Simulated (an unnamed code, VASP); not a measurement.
## Two plane-wave programs on TiS

The input INCAR:

```
ALGO = Normal ; EDIFF = 1E-7
ENCUT = 520 ; GGA = PE
ISIF = 2 ; ISMEAR = 0
LASPH = T ; LCHARG = F
LREAL = F ; LWAVE = F
NBANDS = 16 ; NELM = 80
PREC = Accurate ; SIGMA = 0.1
```

KPOINTS

```
k-points
0
Gamma
  15 15 14
```

File POSCAR:

```
TiS
1.0
    3.2676892903      0.0000000000      0.0000000000
   -1.6338446452      2.8299019371      0.0000000000
    0.0000000000      0.0000000000      3.2196235268
Ti S
1 1
Direct
    0.6666666667      0.3333333333      0.0000000000
    0.0000000000      0.0000000000      0.5000000000
```

Input for the unnamed code:

```yaml
crystal:
  lattice:
    - [3.2676892903, 0.0, 0.0]
    - [-1.6338446452, 2.8299019371, 0.0]
    - [0.0, 0.0, 3.2196235268]
  atoms:
    - { symbol: Ti, position: [0.6666666667, 0.3333333333, 0.0] }
    - { symbol: S, position: [0.0, 0.0, 0.5] }
basis:
  ecutwfc: 420
kpoints:
  mp_grid: { grid: [15, 15, 14] }
  band_path:
    path:
      - [[0.0, 0.0, 0.0], [0.5, 0.0, 0.0], [0.33333333, 0.33333333, 0.0], [0.0, 0.0, 0.0], [0.0, 0.0, 0.5], [0.5, 0.0, 0.5], [0.33333333, 0.33333333, 0.5], [0.0, 0.0, 0.5]]
      - [[0.5, 0.0, 0.5], [0.5, 0.0, 0.0]]
      - [[0.33333333, 0.33333333, 0.5], [0.33333333, 0.33333333, 0.0]]
    npoints: 14
hamiltonian:
  xc: pbe
scf:
  occupations: { method: gaussian, width: 0.1 }
  n_extra_bands: 6
output:
  forces: true
  stress: true
  eigenvalues: true
  populations: true
  dos: { projected: true, de: 0.02, nscf_kmesh: { grid: [23, 23, 21] } }
  bader: true
  write_density: true
  write_potential: true
  elf: true
  volumetric_format: npy
```

The cell comes from a database or a generator and needn't be the stable form of this composition.

Alike in both runs: task single point; functional PBE; k mesh 15 × 15 × 14; occupations gaussian, width 0.1 eV; no spin polarisation.

|  | VASP | unnamed code |
| --- | --- | --- |
| version | VASP 6.6.1 | unnamed code |
| potentials or method | VASP PAW PBE potentials, release 64 (Ti_sv, S) | scalar-relativistic, plane waves, PAW |
| plane-wave cutoff (eV) | 520 | 420 |
| valence electrons in the cell | 18 | 18 |

```tsv
	VASP	unnamed code	unnamed code less VASP
gap on the k mesh at the Fermi level (eV)	none	none	-
pressure (GPa)	0.0	0.0	-0.05
largest component of the traceless stress (GPa)	0.05	0.00	-0.050
```

A gap of «none» marks a metal or a gap that the smearing closes.

How long it took:

- unnamed code: 40 s of wall time on 1 thread of an Arm Neoverse V1, started by `dft run input.yaml --threads 1 --pin off --max-ram 2560MiB --backend cpu --events-out ev --progress --plain --runs-dir out`.

Each time is that of a single run on a host shared with other jobs, which can slow it. A run may also have computed things that aren't shown. The unnamed code was a development build. These times show the scale of the cost.
